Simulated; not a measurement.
Space group P6/mmm (No. 191). a = 5.663 Å, b = 5.663 Å, c = 4.443 Å, α = 90.00°, β = 90.00°, γ = 120.00°
```tsv
atom	site	symmetry	x	y	z
Rh	3f	mmm	0.5000	0.0000	0.0000
Pb	2d	-6m2	0.3333	0.6667	0.5000
Pb	1a	6/mmm	0.0000	0.0000	0.0000
```

Equation of state of this RhPb structure (not necessarily the ground state), with shape and atoms relaxed at each volume where symmetry leaves them free. It has no gap at any of these volumes. Theory: DFT PBEsol, scalar-relativistic, plane waves, PAW.

Plane waves to 420 eV, a k mesh through Γ of 6×6×8 on the computed 6-atom cell and Gaussian smearing (0.10 eV); no spin polarisation.

```json
{"V (Å³/atom)": "19.329", "E − E(largest V) (meV/atom)": "7.51", "P (GPa)": "9.41"}
{"V (Å³/atom)": "19.946", "E − E(largest V) (meV/atom)": "-18.47", "P (GPa)": "4.26"}
{"V (Å³/atom)": "20.563", "E − E(largest V) (meV/atom)": "-26.41", "P (GPa)": "0.00"}
{"V (Å³/atom)": "21.180", "E − E(largest V) (meV/atom)": "-19.40", "P (GPa)": "-3.53"}
{"V (Å³/atom)": "21.797", "E − E(largest V) (meV/atom)": "0.00", "P (GPa)": "-6.46"}
```

Q: Fit a third-order Birch–Murnaghan equation to E(V).

A: V0 = 20.56 Å³/atom, B0 = 129 GPa, B0' = 5.3.

Spin-orbit coupling is left out, which matters for the bands of heavy elements.

Wall times with 6 atoms in the input, where recorded: PBEsol fixed-volume relaxation (7 runs), 13 to 26 s each; PBEsol cell relaxation, 34 s. They ran on 2 threads of Arm Neoverse V2. The times give a sense of scale, and aren't a controlled comparison. The hosts were shared with other jobs. The program was a development build.
